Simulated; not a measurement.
**Zn₄InGaO₇, one structure, two calculations**

Cell: a computed structure from the Materials Project (it need not be an observed phase), atoms as given.

Space group P6_3/mmc (No. 194); a = 3.3278, c = 33.3961 Å, γ = 120.00°.

| site | Wyckoff | site symmetry | x | y | z |
| --- | --- | --- | --- | --- | --- |
| Zn1 | 4f | 3m. | 0.3333 | 0.6667 | 0.9078 |
| Zn5 | 4e | 3m. | 0.0000 | 0.0000 | 0.8289 |
| In | 2a | -3m. | 0.0000 | 0.0000 | 0.0000 |
| Ga | 2d | -6m2 | 0.3333 | 0.6667 | 0.7500 |
| O13 | 4f | 3m. | 0.3333 | 0.6667 | 0.9672 |
| O17 | 4e | 3m. | 0.0000 | 0.0000 | 0.8889 |
| O21 | 4f | 3m. | 0.3333 | 0.6667 | 0.8100 |
| O25 | 2b | -6m2 | 0.0000 | 0.0000 | 0.7500 |

One atom of each set is listed.

First run. Computed with an electronic-structure code: DFT, PBE, plane waves and PAW, scalar-relativistic, 420 eV cutoff, Γ-centred 8×8×1 k-points, Fermi–Dirac smearing 0.02 eV.

```
site  V_zz (10²¹ V/m²)     η
 Zn1             -0.34  0.00
 Zn5             -0.66  0.00
  In              6.94  0.00
  Ga             -3.96  0.00
 O13              1.21  0.00
 O17             -0.39  0.00
 O21              1.54  0.00
 O25            -10.74  0.00
```

Second run. The same atoms and settings, except that the functional is r2SCAN and the cutoff is 500 eV.

(1) Given the first result, estimate the second.

Answers

(1) 

```csv
site,V_zz,η,change of V_zz
Zn1,-0.33,0.00,+0.01
Zn5,-0.67,0.00,-0.01
In,6.80,0.00,-0.14
Ga,-3.88,0.00,+0.08
O13,0.99,0.00,-0.22
O17,-0.39,0.00,0.00
O21,1.57,0.00,+0.03
O25,-10.92,0.00,-0.18
```

The largest change of V_zz is on O13, from 1.21 to 0.99. In per cent, |V_zz| changes by +2 on Zn, -2 on In, -2 on Ga, -18 to +2 on O (all sites that start above 0.5).

For the first run: Without spin–orbit coupling (the program notes it for In) the gradients can shift by some per cent, and by up to a factor of two, as the program warns. With a gap of 1.0 eV on this mesh, small gradients can still move by 0.1 × 10²¹ V/m² or more as the k-mesh gets denser.
For the second run: At this cell the r2SCAN pressure is -7 GPa, so with r2SCAN the cell would shrink if it were relaxed. The entry's cell may itself be off. Without spin–orbit coupling (the program notes it for In) the gradients can shift by some per cent, and by up to a factor of two, as the program warns. With these PAW files V_zz is typically within 2 to 3 % of all-electron values, but misses above 10 % occur on Zn.

Time and hardware: of two timed runs behind this (inputs of 26 atoms), the shorter took 53 s of wall time and the longer 1.8 min, on one thread of Intel Xeon Platinum 8259CL (Skylake/Cascade Lake). Launch command: `dft run input.yaml --threads 1 --pin off --max-ram 2560MiB --backend cpu --events-out ev --progress --plain --runs-dir out`. The hosts were shared, and the program was a development build.
